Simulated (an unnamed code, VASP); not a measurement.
**TaS2 in VASP and in the unnamed code**

```
Ta S
1.0
     3.33852    0.00000    0.00000
    -1.66926    2.89124    0.00000
     0.00000    0.00000   12.55107
Ta S
2 4
Cartesian
  0.0000 0.0000 9.4133
  0.0000 0.0000 3.1378
  0.0000 1.9275 4.6874
  1.6693 0.9637 10.9630
  1.6693 0.9637 7.8637
  0.0000 1.9275 1.5881
```

The cell is a database's computed one.

Alike in both runs: task single point; functional PBE; k mesh 9 × 9 × 3; occupations gaussian, width 0.014 eV; no spin polarisation.

|  | VASP | unnamed code |
| --- | --- | --- |
| version | VASP 6.6.1 | unnamed code |
| potentials or method | VASP PAW PBE potentials, release 64 (Ta_pv, S) | unnamed-code PAW |
| plane-wave cutoff (eV) | 520 | 420 |
| valence electrons in the cell | 46 | 50 |

VASP gave:

- gap on the k mesh at the Fermi level (eV): none
- pressure (GPa): 1.4
- largest component of the traceless stress (GPa): 1.36
- rms of the force components (eV/Å): 0.099

Q: Which values does the unnamed code return?

A: gap on the k mesh at the Fermi level (eV): none; pressure (GPa): 1.4; largest component of the traceless stress (GPa): 1.31; rms of the force components (eV/Å): 0.097.

Atom by atom the forces differ by 0.003 eV/Å (rms over components). A gap of «none» marks a metal or a gap that the smearing closes. The two sets of potentials don't hold the same shells in valence.

Caveats: this functional lacks dispersion, which binds the layers, so the pressure and a relaxed spacing across them are unreliable. Spin-orbit coupling is left out, which matters for the levels of Ta.

Cost of the runs:

- unnamed code: 8 s of wall time on 2 threads of an Intel Xeon at 2.5 GHz (Skylake/Cascade Lake), started by `dft run input.yaml --threads 2 --pin off --max-ram 5632MiB --backend cpu --events-out ev --progress --plain --runs-dir out`.

Each run was timed once on a shared host, so it is rough. A time includes anything else that the run computed. The unnamed code was a development build. These times show the scale of the cost.
